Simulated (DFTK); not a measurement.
Crystal: SiRu.

```
CELL_PARAMETERS angstrom
2.91612 0.00000 0.00000
0.00000 2.91612 0.00000
0.00000 0.00000 2.91612
ATOMIC_POSITIONS crystal
Ru 0.00000 0.00000 0.00000
Si 0.50000 0.50000 0.50000
```

The cell comes from a database or a generator and needn't be the stable form of this composition.

Base run:

```yaml
Program: DFTK 0.8.2
Functional: LDA
Potentials_or_basis: SG15 1.2 (PBE)
Cutoff: 1225 eV
k_mesh: 9 × 9 × 9
Occupations: fermi-dirac, width 0.05 eV
Spin: no spin polarisation
```

Its results: band gap on the k mesh none (metal or under the smearing width); pressure -3.0 GPa.

After a change of settings the same cell gave: band gap on the k mesh none (metal or under the smearing width); pressure 0.1 GPa. Which change was it?
A. functional from LDA to SCAN
B. functional from LDA to TASK
C. functional from LDA to PBEsol; potentials or basis from SG15 1.2 (PBE) to dojo.nc.sr.pbesol.v0_4_1.standard.upf (PBEsol); cutoff from 1225 eV to 1143 eV
D. functional from LDA to r2SCAN

D.

Caveats: the potentials were made for another functional, which shifts forces and pressure.

Time and hardware: 7 timed runs behind this (inputs of 2 atoms) needed 71 s to 7 min of wall time each (median 2.5 min), on one thread of Intel Xeon 6975P-C (Granite Rapids) or Intel Xeon Platinum 8259CL (Skylake/Cascade Lake). The hosts were shared with other jobs.
